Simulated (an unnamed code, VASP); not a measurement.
**CdS (Greenockite): VASP beside the unnamed code**

Wanted: the spread between two codes on one cell, functional and k mesh. The cell is taken from a series of runs on this material, whose earlier steps may have relaxed, scaled, displaced or heated it; both programs get it as it stands.

Calculated with the unnamed code; plane waves, with VASP 6.6.1 beside it; PBEsol.

## (1) Starting point

Symmetry: P6_3mc, No. 186, hexagonal system. Conventional cell: a = 4.150 Å, b = 4.150 Å, c = 6.737 Å, α = 90.00°, β = 90.00°, γ = 120.00°. Nearest to Cd lie 4 S at 2.53 to 2.54 Å. S has 4 Cd at 2.53 to 2.54 Å nearest. Farther neighbours and most contacts between anions are not listed.

## (2) VASP: single point, PBEsol

A single point takes one fixed geometry, so differences don't come from the geometry; what else differs is listed under the comparison.

Lines of VASP's logs that name or quote its potential files are left out.

Input file INCAR:

```
SYSTEM = CdS
  ALGO = Normal
  EDIFF = 1E-6
  ENCUT = 520
  GGA = PS
  ISIF = 2
  ISMEAR = 0
  LASPH = .True.
  LCHARG = .False.
  LREAL = .False.
  LWAVE = .False.
  NBANDS = 26
  NELM = 60
  PREC = Accurate
  SIGMA = 0.01
```

Input file POSCAR:

```
CdS
1.0
    4.1500000000      0.0000000000      0.0000000000
   -2.0750000000      3.5940054257      0.0000000000
    0.0000000000      0.0000000000      6.7370000000
Cd S
2 2
Direct
    0.3333333333      0.6666666667      0.0000000000
    0.6666666667      0.3333333333      0.5000000000
    0.3333333333      0.6666666667      0.3750000000
    0.6666666667      0.3333333333      0.8750000000
```

Input file KPOINTS:

```
k-points
0
Gamma
  6 6 4
  0 0 0
```

PAW data sets: Cd and S (PBE family, release 64).

Launch:

```console
> mpirun -np 1 vasp_std > vasp.out
```

Numbers of over 12 decimals in the logs are rounded to 6 here.

Output:

```text
[banner, memory and clock lines left out]
POSCAR found type information on POSCAR CdS
 POSCAR found :  2 types and       4 ions
|                                                                             |
|                                                                             |
|     You enforced a specific xc type in the INCAR file but a different       |
|     [... a line on the potential file left out ...]
|     I HOPE YOU KNOW WHAT YOU ARE DOING!                                     |
|                                                                             |

 LDA part: xc-table for (Slater+PW92), standard interpolation
 POSCAR, INCAR and KPOINTS ok, starting setup
 FFT: planning ... GRIDC
 FFT: planning ... GRID_SOFT
 FFT: planning ... GRID
 WAVECAR not read
 entering main loop
N       E                     dE             d eps       ncg     rms          rms(c)
DAV:   1     0.241818450297E+03    0.24182E+03   -0.17401E+04  1092   0.127E+03
DAV:   2    -0.136138604326E+01   -0.24318E+03   -0.23489E+03  1190   0.317E+02
DAV:   3    -0.144935493166E+02   -0.13132E+02   -0.13058E+02  1310   0.732E+01
DAV:   4    -0.146252579819E+02   -0.13171E+00   -0.13158E+00  1208   0.712E+00
DAV:   5    -0.146272564131E+02   -0.19984E-02   -0.19983E-02  1286   0.878E-01    0.107E+01
DAV:   6    -0.136584408650E+02    0.96882E+00   -0.18136E+00  1458   0.149E+01    0.848E+00
DAV:   7    -0.136360243572E+02    0.22417E-01   -0.63189E-01  1146   0.432E+00    0.378E+00
DAV:   8    -0.136298049640E+02    0.62194E-02   -0.84278E-02  1188   0.291E+00    0.484E-01
DAV:   9    -0.136282372694E+02    0.15677E-02   -0.14393E-02  1210   0.150E+00    0.140E-01
DAV:  10    -0.136282535745E+02   -0.16305E-04   -0.10823E-03  1196   0.344E-01    0.914E-02
DAV:  11    -0.136283021249E+02   -0.48550E-04   -0.13457E-04  1268   0.727E-02    0.728E-02
DAV:  12    -0.136283560468E+02   -0.53922E-04   -0.86829E-05  1120   0.473E-02    0.438E-02
DAV:  13    -0.136283521424E+02    0.39044E-05   -0.14199E-05  1318   0.357E-02    0.615E-03
DAV:  14    -0.136283528870E+02   -0.74459E-06   -0.12146E-06   856   0.116E-02
   1 F= -.13628353E+02 E0= -.13628353E+02  d E =-.816392E-38
```

From OUTCAR (step 2):

```text
 ion  position               nearest neighbor table
   1  0.333  0.667  0.000-   3 2.53   4 2.54   4 2.54   4 2.54
   2  0.667  0.333  0.500-   4 2.53   3 2.54   3 2.54   3 2.54
   3  0.333  0.667  0.375-   1 2.53   2 2.54   2 2.54   2 2.54
   4  0.667  0.333  0.875-   2 2.53   1 2.54   1 2.54   1 2.54

----------------------------------------------------------------------------------------

  volume of cell :     100.4832

  direct lattice vectors                    reciprocal lattice vectors
     4.150000000  0.000000000  0.000000000     0.240963855  0.139120547  0.000000000
    -2.075000000  3.594005426  0.000000000     0.000000000  0.278241094  0.000000000
     0.000000000  0.000000000  6.737000000     0.000000000  0.000000000  0.148434021

 Following reciprocal coordinates:
            Coordinates               Weight
  0.000000  0.000000  0.000000      1.000000
  0.166667 -0.000000  0.000000      6.000000
  0.333333  0.000000  0.000000      6.000000
  0.500000 -0.000000  0.000000      3.000000
  0.166667  0.166667  0.000000      6.000000
  0.333333  0.166667  0.000000     12.000000
  0.333333  0.333333  0.000000      2.000000
  0.000000  0.000000  0.250000      2.000000
  0.166667 -0.000000  0.250000     12.000000
  0.333333  0.000000  0.250000     12.000000
  0.500000 -0.000000  0.250000      6.000000
  0.166667  0.166667  0.250000     12.000000
  0.333333  0.166667  0.250000     24.000000
  0.333333  0.333333  0.250000      4.000000
  0.000000  0.000000  0.500000      1.000000
  0.166667 -0.000000  0.500000      6.000000
  0.333333  0.000000  0.500000      6.000000
  0.500000 -0.000000  0.500000      3.000000
  0.166667  0.166667  0.500000      6.000000
  0.333333  0.166667  0.500000     12.000000
  0.333333  0.333333  0.500000      2.000000
[...]
k-point    14 :       0.3333    0.3333    0.2500
  band No.  band energies     occupation
      1     -10.6789      2.00000
      2     -10.6789      2.00000
      3      -6.4529      2.00000
      4      -6.3515      2.00000
      5      -6.3515      2.00000
      6      -6.2692      2.00000
      7      -6.1450      2.00000
      8      -6.1450      2.00000
      9      -6.1268      2.00000
     10      -6.0961      2.00000
     11      -5.5712      2.00000
     12      -5.5712      2.00000
     13      -2.7818      2.00000
     14      -2.7818      2.00000
     15      -1.8156      2.00000
     16      -0.7823      2.00000
     17      -0.3842      2.00000
     18      -0.3842      2.00000
     19       5.7935      0.00000
     20       5.7935      0.00000
     21       6.0560      0.00000
     22       7.7485      0.00000
     23       7.7485      0.00000
     24       7.8842      0.00000
     25      10.2965      0.00000
     26      10.4238      0.00000

 k-point    15 :       0.0000    0.0000    0.5000
  band No.  band energies     occupation
      1     -10.9837      2.00000
      2     -10.9837      2.00000
      3      -6.5110      2.00000
      4      -6.5110      2.00000
      5      -6.5110      2.00000
      6      -6.5110      2.00000
      7      -6.3482      2.00000
      8      -6.3482      2.00000
      9      -6.0909      2.00000
     10      -6.0909      2.00000
     11      -6.0909      2.00000
     12      -6.0909      2.00000
     13      -1.3988      2.00000
     14      -1.3988      2.00000
     15       0.7049      2.00000
     16       0.7049      2.00000
     17       0.7049      2.00000
     18       0.7049      2.00000
     19       3.8336      0.00000
     20       3.8336      0.00000
     21       7.1761      0.00000
     22       7.1761      0.00000
     23       7.8333      0.00000
     24       7.8333      0.00000
     25       7.8333      0.00000
     26       7.8333      0.00000

 k-point    16 :       0.1667   -0.0000    0.5000
  band No.  band energies     occupation
      1     -10.9142      2.00000
      2     -10.9142      2.00000
      3      -6.4744      2.00000
      4      -6.4744      2.00000
      5      -6.4647      2.00000
      6      -6.4647      2.00000
      7      -6.3156      2.00000
      8      -6.3156      2.00000
      9      -6.0888      2.00000
     10      -6.0888      2.00000
     11      -6.0641      2.00000
     12      -6.0641      2.00000
     13      -1.5552      2.00000
     14      -1.5552      2.00000
     15       0.0367      2.00000
     16       0.0367      2.00000
     17       0.4464      2.00000
     18       0.4464      2.00000
     19       4.5849      0.00000
     20       4.5849      0.00000
     21       6.5295      0.00000
     22       6.5295      0.00000
     23       8.0152      0.00000
     24       8.0152      0.00000
     25       8.3283      0.00000
     26       8.3283      0.00000

------------------------ aborting loop because EDIFF is reached ----------------------------------------

  FORCE on cell =-STRESS in cart. coord.  units (eV):
  Direction    XX          YY          ZZ          XY          YZ          ZX
  --------------------------------------------------------------------------------------
  augment    29.78943    29.78946    29.80226     0.00002    -0.00000    -0.00000
  -------------------------------------------------------------------------------------
  Total       -0.4995872     -0.4995872     -0.1364488      0.0000000      0.0000000     -0.0000000
  in kB       -7.9657833     -7.9657833     -2.1756392      0.0000000      0.0000000     -0.0000000
  external PRESSURE =      -6.0357352 kB  Pullay stress =       0.0000000 kB

 VOLUME and BASIS-vectors are now :
 -----------------------------------------------------------------------------
  energy-cutoff  :      520.00
  volume of cell :      100.48
      direct lattice vectors                 reciprocal lattice vectors
     4.150000000  0.000000000  0.000000000     0.240963855  0.139120547  0.000000000
    -2.075000000  3.594005426  0.000000000     0.000000000  0.278241094  0.000000000
     0.000000000  0.000000000  6.737000000     0.000000000  0.000000000  0.148434021

 POSITION                                       TOTAL-FORCE (eV/Angst)
 -----------------------------------------------------------------------------------
     -0.00000      2.39600      0.00000         0.000000     -0.000000     -0.065995
      2.07500      1.19800      3.36850        -0.000000      0.000000     -0.065995
     -0.00000      2.39600      2.52637        -0.000000     -0.000000      0.065995
      2.07500      1.19800      5.89487         0.000000     -0.000000      0.065995
 -----------------------------------------------------------------------------------
    total drift:                               -0.000000     -0.000000     -0.000646

  FREE ENERGIE OF THE ION-ELECTRON SYSTEM (eV)
  ---------------------------------------------------
  free  energy   TOTEN  =       -13.6283528870 eV

  energy  without entropy=      -13.6283528870  energy(sigma->0) =      -13.62835289

[... 5 further parts left out ...]
```

The run ends at a pressure of -0.60 GPa, with forces up to 0.066 eV/Å.

## (3) the unnamed code: single point, PBEsol

The unnamed code runs on its default PAW (the set named soft_2) files.

The same cell, functional and mesh now go to the unnamed code, which takes its cutoff from its data sets.

Input file input.yaml:

```yaml
crystal:
  lattice:
    - [4.15, 0.0, 0.0]
    - [-2.075, 3.5940054257, 0.0]
    - [0.0, 0.0, 6.737]
  atoms:
    - { symbol: Cd, position: [0.3333333333, 0.6666666667, 0.0] }
    - { symbol: Cd, position: [0.6666666667, 0.3333333333, 0.5] }
    - { symbol: S, position: [0.3333333333, 0.6666666667, 0.375] }
    - { symbol: S, position: [0.6666666667, 0.3333333333, 0.875] }
kpoints:
  mp_grid: { grid: [6, 6, 4] }
scf:
  occupations: { method: fixed }
hamiltonian:
  xc: pbesol
  pseudopotentials: { kind: paw }
output:
  optics:
    e_range: [0, 14]
    de: 0.025
    sigma: 0.1
    nscf_kmesh: { grid: [6, 6, 3] }
    kdotp_interpolation: "on"
    bands: { spectra_wanted_up_to: 14 }
```

Launch:

```console
> dft run input.yaml --threads 4 --pin off --max-ram 8192MiB --backend cpu --events-out ev --progress --plain --runs-dir out
```

Output:

```text
Engine: dft, x86_64-unknown-linux-gnu
Pseudopotentials: kind: paw
Pseudopotential: Cd, paw, valence charge 20, recommended cutoff 420 eV (normal), Cd.paw
Pseudopotential: S, paw, valence charge 6, recommended cutoff 420 eV (normal), S.paw
Functional definition: PBEsol
  exchange = pbesol_x
  correlation = pbesol_c
Crystal: 4 atoms, lattice volume = 100.483 Å³
Basis set: ecut = 420 eV, 1973 PW (Γ)
Bands: 32, of which v1, the nominal top of the filled ones, is band 26 counted from 1 (25 counted from 0)
Symmetry: 12 space group operations
Space group: P63mc (ITA 186), of the structure as read, at distance tolerance 4.6e-5 Å
k-points: 21 of 144 (time reversal used)
Non-local potential: Cd, projectors of the file, l = 0: 3, l = 1: 2, l = 2: 2, l = 3: 1
Non-local potential: S, projectors of the file, l = 0: 2, l = 1: 2, l = 2: 2
PAW form: soft (Blöchl's): semilocal exchange-correlation on the pseudo side does not see the compensation charge
PAW frozen core: Cd, regenerated for the run's functional, and the local potential with it (the file was generated under x = pbe(κ = 0.804, μ = 0.219515), c = pbe(β = 0.066725))
PAW frozen core: S, regenerated for the run's functional, and the local potential with it (the file was generated under x = pbe(κ = 0.804, μ = 0.219515), c = pbe(β = 0.066725))
PAW one-centre angular grid: Cd, 590 points (default); XC on 64 Gauss nodes
PAW one-centre angular grid: S, 110 points (default); XC on 64 Gauss nodes
Initial density: superposition of atomic densities (neutral atoms: chi_scale 0, normalization atom), corrected by the library's trained network
Initial wavefunctions: pseudopotential atomic-orbital guess
Functional: x = pbesol(κ = 0.804, μ = 0.123457), c = pbesol(β = 0.046)
SCF iter   1: F=—  HF=-18140.454749 eV  |F-HF|=—  |Δ(HF+E_count)|=         —  Δρ=5.18e-3  dr2=3.65e-2  ethr=1.77e-3  ⟨swp⟩=4.9  Hψ=2275  notcnv=0  defer=82
preconditioner: auto → Resta (q_TF=auto, 2.445 Å⁻¹)  ε∞=4.7  [insulator: Δε(μ)=0.987 eV  Ē_g=11.481 eV  n_scr=22 (ndim 8)  ℏωp=22.2 eV  f_vac=0.131  ε∞_Penn≈4.7]
SCF iter   2: F=—  HF=-18140.445830 eV  |F-HF|=—  |Δ(HF+E_count)|=   8.92e-3  Δρ=1.96e-3  dr2=6.14e-3  ethr=7.02e-5  ⟨swp⟩=2.9  Hψ=1221  notcnv=0  defer=83
SCF iter   3: F=—  HF=-18140.444280 eV  |F-HF|=—  |Δ(HF+E_count)|=   1.55e-3  Δρ=4.65e-4  dr2=2.59e-4  ethr=1.18e-5  ⟨swp⟩=2.0  Hψ=1025  notcnv=0  defer=83
SCF iter   4: F=—  HF=-18140.444354 eV  |F-HF|=—  |Δ(HF+E_count)|=   7.42e-5  Δρ=2.00e-4  dr2=5.67e-5  ethr=4.98e-7  ⟨swp⟩=2.8  Hψ=1043  notcnv=0  defer=80
SCF iter   5: F=—  HF=-18140.444388 eV  |F-HF|=—  |Δ(HF+E_count)|=   3.33e-5  Δρ=5.10e-5  dr2=3.59e-6  ethr=1.09e-7  ⟨swp⟩=2.7  Hψ=1104  notcnv=0  defer=36
SCF iter   6: F=—  HF=-18140.444403 eV  |F-HF|=—  |Δ(HF+E_count)|=   1.56e-5  Δρ=1.33e-5  dr2=2.60e-7  ethr=6.91e-9  ⟨swp⟩=2.0  Hψ=1014  notcnv=0  defer=36
SCF iter   7: F=—  HF=-18140.444404 eV  |F-HF|=—  |Δ(HF+E_count)|=   6.35e-7  Δρ=3.02e-6  dr2=1.33e-8  ethr=4.99e-10  ⟨swp⟩=2.0  Hψ=992  notcnv=0  defer=36
SCF iter   8: F=—  HF=-18140.444404 eV  |F-HF|=—  |Δ(HF+E_count)|=   3.86e-8  Δρ=6.61e-7  dr2=6.34e-10  ethr=2.56e-11  ⟨swp⟩=2.0  Hψ=1003  notcnv=0  defer=36
SCF iter   9: F=—  HF=-18140.444404 eV  |F-HF|=—  |Δ(HF+E_count)|=  8.62e-10  Δρ=1.47e-7  dr2=2.01e-11  ethr=1.22e-12  ⟨swp⟩=2.0  Hψ=1000  notcnv=0  defer=36
SCF iter  10: F=-18140.444404 eV  HF=-18140.444404 eV  |F-HF|=3.64e-12  |Δ(HF+E_count)|=  2.18e-11  Δρ=2.78e-8  dr2=8.96e-13  ethr=1.00e-12  ⟨swp⟩=7.0  Hψ=2377  notcnv=0
SCF 1 converged in 10 iterations: F = -18140.444404 eV  dr2 = 8.96e-13
  greatest PAW one-centre occupation: 1.000 electrons in one spin orbital (limit 2), on the Cd atom at site 1 (counted from 0), in its partial waves of l = 0
NSCF: frozen V_eff on 14 k-points
NSCF: frozen V_eff on 1 k-points
[...]
output.optics: what the bands over the 58 summed would add to eps1, eps2 and the energy-loss function is held between a lower and an upper bound (8 Lanczos steps). eps1, eps2 and their loss function (loss_summed_bands) are given on every row as the summed bands alone make them. Along an axis, on a row where the two bounds hold the loss function to about 1 % of the greater of itself and 0.5 % of |1/eps|, its cell (loss_completed) is given, with the completed eps1 and eps2 that it is formed of (a cell that is left empty reads nan in the table and null in the record). The two bounds hold it so along every axis on all 561 rows up to 14.000 eV. [rest of the remark cut]
SCF converged after 10 iterations
Free energy (F): -18140.444404 eV
Harris-Foulkes:  -18140.444404 eV  (|F-HF|=3.64e-12)
Internal energy: -18140.444404 eV  (E = F + TS)
E sigma→0 (E₀):  -18140.444404 eV
Fermi energy:    6.627073 eV
--- Per-component energies (eV) ---
  E_band       = -1025.266600
  E_kinetic    = 1221.893349
  E_local      = -8073.191900  (includes V_loc(G=0)·N_el)
  E_nonlocal   = 130.915553
  E_hartree    = 3700.207971
  E_xc         = -542.106128
  E_vxc        = -615.422951  (∫ρ·V_xc dr)
  E_paw        = -9196.578869  (= ΣΔE_a)
  E_vpaw       = -1089.876577  (= ΣTr[D̂ρ^β])
  E_aug_tail   = 0.000029  (compensation charges beyond the density's cutoff)
  E_ewald      = -5382.392226
  E_core_change = 0.807818  (= ΣΔE_core)
  E_smearing   = -0.000000  (= −TS)
  E_closure    = -0.000000  (closes the sum)
  Σ components = -18140.444404   (vs F -18140.444404, Δ=0.00e0)
--- Band table (eV; the first three rows and the last of 21) ---
  k-point 0: bands = [... 22 lower, 5.8589, 6.5823, 6.6271, 6.6271, 7.6822, 9.2908, 12.9820, 12.9820, ... 2 higher]
  k-point 1: bands = [... 22 lower, 5.9647, 5.9647, 6.5073, 6.5073, 8.5978, 9.3652, 12.8090, 13.0515, ... 2 higher]
  k-point 2: bands = [... 22 lower, 6.2291, 6.2291, 6.2291, 6.2291, 9.3516, 9.3516, 12.6696, 12.6696, ... 2 higher]
  k-point 20: bands = [... 22 lower, 4.2023, 4.2023, 5.5080, 5.5080, 10.9051, 10.9051, 12.5760, 12.5760, ... 2 higher]
```

It took 21 s on 4 threads of Intel Xeon Platinum 8488C (Sapphire Rapids), shared host; peak memory 0.9 GiB.

## (4) Differences

Known differences besides the potentials themselves: fixed occupations in the unnamed code, narrow Gaussian smearing in VASP; the data sets hold 52 valence electrons in the unnamed code (on its default PAW (the set named soft_2) files) and 36 in VASP; the cutoff is 420 eV in the unnamed code and 520 eV in VASP; the unnamed code makes its cores anew for this functional, VASP keeps those of its PBE data sets. Total energies have different zeros and are not compared.

The two programs side by side:

| quantity | unnamed code | VASP | difference |
| --- | --- | --- | --- |
| gap on the k mesh (eV) | 1.055 | 1.059 | -0.004 |

A gap on the mesh is an upper bound, since the band edges may lie between its points.

## (5) What came out

| Item | Value |
| --- | --- |
| difference in gap on the k mesh (single point, PBEsol) | -0.0036 eV |

In words: The difference in gap on the k mesh is -0.0036 eV (single point, PBEsol), within the 0.08 eV picked in this series as the mark of a large difference. The data sets hold unlike numbers of valence electrons (52 in the unnamed code and 36 in VASP), so part of the differences may come from the potentials. How closely two codes agree says nothing of how well the functional describes the real material.

[Lines on the potential files, build, host, timing and source positions are cut from VASP's logs without a mark.]

[Logs are printed without paths, hosts, clocks, repeated set-up lines and the standing remarks that a program may print on its own settings, such as how far it seeks lower states.]

[Hosts, paths, dates, database ids (printed as entryN), source tags and the programs' standing remarks are cut or masked in the printed files.]

[VASP runs that did not converge can be left out without a line of their own.]
